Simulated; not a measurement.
## Debugging a calculation of ScAl

Someone meant to compute ScAl with PBE, plane waves and PAW and wrote this input.

```yaml
crystal:
  lattice:
    - [3.37034897, 0.0, 0.0]
    - [0.0, 3.37034897, 0.0]
    - [0.0, 0.0, 3.37034897]
  atoms:
    - { symbol: Sc, position: [1.6852, 1.6852, 1.6852] }
    - { symbol: Al, position: [0.0, 0.0, 0.0] }
basis:
  ecutwfc: 420
kpoints:
  mp_grid: { grid: [6, 6, 6] }
hamiltonian:
  xc: pbe
scf:
  occupations: { method: gaussian, width: 0.1 }
  max_iter: 53
output:
  forces: true
  stress: true
  eigenvalues: true
```

Command:

```bash
dft run input.yaml --threads 1 --pin off --max-ram 2560MiB --backend cpu --events-out ev --progress --plain --runs-dir out
```

Output, shortened (HF is the Harris–Foulkes energy, dr2 the density residual in eV):

```text
Pseudopotential: Sc, paw, valence charge 11, recommended cutoff 420 eV (normal)
Pseudopotential: Al, paw, valence charge 3, recommended cutoff 420 eV (normal)
Crystal: 2 atoms, lattice volume = 38.285 Å³
Basis set: ecut = 420 eV, 739 PW (Γ), exchange–correlation on 48×48×48 points (8 copies of the dense FFT grid, shifted against one another)
Bands: 11, of which v1, the nominal top of the filled ones, is band 7 counted from 1 (6 counted from 0)
Symmetry: 6 space group operations
Space group: R3m (ITA 160), of the structure as read, at distance tolerance 3.4e-5 Å
k-points: 32 of 216 (time reversal used)
Initial density: superposition of atomic densities, corrected by the library's trained network
SCF iter   1: HF=-2669.004532 eV  Δρ=8.64e-3  dr2=2.92e-2
SCF iter   2: HF=-2668.997783 eV  Δρ=3.14e-3  dr2=2.10e-3
SCF iter   3: HF=-2668.998509 eV  Δρ=1.04e-3  dr2=2.33e-4
SCF iter   4: HF=-2668.998644 eV  Δρ=1.14e-4  dr2=3.74e-6
SCF iter   5: HF=-2668.998698 eV  Δρ=7.61e-5  dr2=3.16e-6
SCF iter   6: F=-2668.998698 eV  HF=-2668.998698 eV  Δρ=1.53e-5  dr2=4.21e-8
SCF 1 converged in 6 iterations: F = -2668.998698 eV  dr2 = 4.21e-8
SCF converged after 6 iterations
Free energy (F): -2668.998698 eV
E sigma→0 (E₀):  -2668.998697 eV
Entropy (-TS):   -0.000000 eV (-0.000 meV/atom)
Fermi energy:    8.874014 eV
--- Forces (eV/Å), atoms counted from 1 ---
  atom   1  Sc    -8.32978899    -8.32978899    -8.32978899
  atom   2  Al     8.32983031     8.32983031     8.32983031
--- Stress (GPa, compression-positive) ---
       34.370159      31.455334      31.455334
       31.455334      34.370159      31.455334
       31.455334      31.455334      34.370159
  P = ⅓ Tr σ = 34.3702 GPa (343.702 kbar)
```

Question: The run finished without an error. What is wrong all the same?

Answer: The fault is Cartesian positions typed as fractional ones. The positions, taken modulo the cell, no longer form the crystal. The cure is fractional positions.

The change to the input (which also takes the mesh and iteration limit of the reference run):

```diff
 crystal:
   atoms:
-    - { symbol: Sc, position: [1.6852, 1.6852, 1.6852] }
+    - { symbol: Sc, position: [0.5, 0.5, 0.5] }
 kpoints:
-  mp_grid: { grid: [6, 6, 6] }
+  mp_grid: { grid: [12, 12, 12] }
 scf:
-  max_iter: 53
```

Result of the mended run: a pressure of 0.59 GPa, no gap. The faulty run's energy lay 2.61 eV per atom higher.

Time of the mended run: 2.8 s on 1 thread of Arm Neoverse V1, with other jobs on the host, peak memory 0.32 GiB.